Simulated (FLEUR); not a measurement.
## Sr2HN in FLEUR: convergence with Kmax

Sr2HN:

```xyz
4
Lattice="1.9067 1.1009 6.3023 -1.9067 1.1009 6.3023 0.0000 -2.2017 6.3023" Properties=species:S:1:pos:R:3 pbc="T T T"
Sr    0.0000    0.0000    4.5139
Sr    0.0000    0.0000   14.3929
N     0.0000    0.0000    9.4534
H     0.0000    0.0000    0.0000
```

The cell comes from a database or a generator and needn't be the stable form of this composition.

* Program: FLEUR MaX-R8.1 (later development tree)
* Task: convergence study
* Functional: PBE
* Potentials or basis: all-electron
* Basis: FLAPW
* Kmax: 2.6 1/bohr
* k mesh: 6 × 6 × 6
* Occupations: fermi-dirac, width 0.05 eV
* Spin: no spin polarisation

These are the settings of the first run; the series varies Kmax, with any setting tied to it.

Hardware: 1 thread of Arm Neoverse V1, with other jobs on the host.

```tsv
Kmax	energy less the tightest run, at zero smearing (meV/atom)	largest force (eV/Å)	gap on the mesh (eV)	SCF cycles	CPU time (s)	peak memory (GiB)
2.6	276.47	0.019	1.814	22	130	0.19
3	57.97	0.031	1.829	23	160	0.19
3.4	12.48	0.019	1.823	23	190	0.19
3.8	2.74	0.020	1.822	23	240	0.19
4.2	0.56	0.019	1.823	23	310	0.19
4.6	0.11	0.019	1.823	23	460	0.19
5	0.00	0.019	1.823	23	670	0.19
5.5	timed out after 1000 s	-	-	-	-	-
```

Against the tightest run, the energy stays within 1 meV/atom from 4.2 on; the largest force stays within 0.005 eV/Å from 3.4 on; the gap on the mesh stays within 0.01 eV from 2.6 on. The tightest run that finished is the yardstick and may itself not be fully converged.
